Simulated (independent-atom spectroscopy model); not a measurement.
Line intensities are computed for a thin foil, without absorption or detector efficiency. Only a fixed set of main lines is modelled (Kα, Kβ; from Sc Lℓ, Lη, Lα, Lβ1-4,6,15, Lγ1-3; from Gd Mα and Mβ, which are rough), and Siegbahn partners within 80 eV are merged at their weighted mean. Lines under 0.5 % are left out. Conditions: 60 keV beam, spectrum up to 40 keV.

Question: Every element of the compound shows at least one peak. Which elements are present, and in what ratio?

```
energy (keV)  relative intensity
       0.525               100.0
       1.291                61.3
       1.328                23.2
       1.482                 3.9
       1.542                 1.4
       1.694                94.5
       1.752                40.4
       1.775                0.52
       1.823                 5.5
       2.051                0.62
       5.743                 2.9
       6.491                69.1
       6.534                0.80
       7.204                 5.6
       7.248                29.7
       7.370                 7.8
       7.374                0.68
       7.636                11.7
       8.426                 5.2
       8.737                 3.3
      13.375                37.3
      14.958                 5.8
      15.185                0.66
```

In this model the signal per atom, relative to the largest, is 0.529 for the peak at 0.525, 0.730 for the peak at 6.491, 1.00 for the peak at 1.694.

Answer: RbDyO₂. Assignments: 0.525 O Kα1,2, 1.291 Dy Mα1,2, 1.328 Dy Mβ, 1.482 Rb Lℓ, 1.542 Rb Lη, 1.694 Rb Lα1,2, 1.752 Rb Lβ1, 1.775 Rb Lβ6, 1.823 Rb Lβ3,4, 2.051 Rb Lγ2,3, 5.743 Dy Lℓ, 6.491 Dy Lα1,2, 6.534 Dy Lη, 7.204 Dy Lβ4, 7.248 Dy Lβ1, 7.370 Dy Lβ3, 7.374 Dy Lβ6, 7.636 Dy Lβ2,15, 8.426 Dy Lγ1, 8.737 Dy Lγ2,3, 13.375 Rb Kα1,2, 14.958 Rb Kβ1,3, 15.185 Rb Kβ2. Intensity over signal per atom gives O 100.0/0.529 ≈ 190, Dy 69.1/0.730 ≈ 95, Rb 94.5/1.00 ≈ 95, in the ratio 2 : 1 : 1.
